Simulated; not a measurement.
# LaTe: equation of state with PBE

LaTe:

```
La Te
1.0
     3.93609    0.00000    0.00000
     0.00000    3.93609    0.00000
     0.00000    0.00000    3.93609
La Te
1 1
Direct
  0.00000 0.00000 0.00000
  0.50000 0.50000 0.50000
```

The cell comes from a database or a generator and needn't be the stable form of this composition.

- Program: an electronic-structure code
- Task: equation of state
- Functional: PBE
- Potentials or basis: built-in PAW
- Cutoff: 420 eV
- Density cutoff: 1680 eV
- k mesh: 7 × 7 × 7
- Occupations: fermi-dirac, width 0.05 eV
- Spin: no spin polarisation

```
Equilibrium volume                      : 30.58 Å³/atom
Bulk modulus                            : 57 GPa
Pressure derivative of the bulk modulus : 4.3
```

Energy against volume, from the lowest point:
```tsv
volume (Å³/atom)	energy (meV/atom)
28.661	24.19
29.271	10.82
29.881	2.94
30.491	0.00
31.100	1.48
31.710	6.95
32.320	16.01
```

All runs of the series together: 10 s on 2 threads of Intel(R) Xeon(R) Processor @ 2.70GHz, with other jobs on the host.

The run has no spin-orbit coupling, so splittings on La, Te are missing.
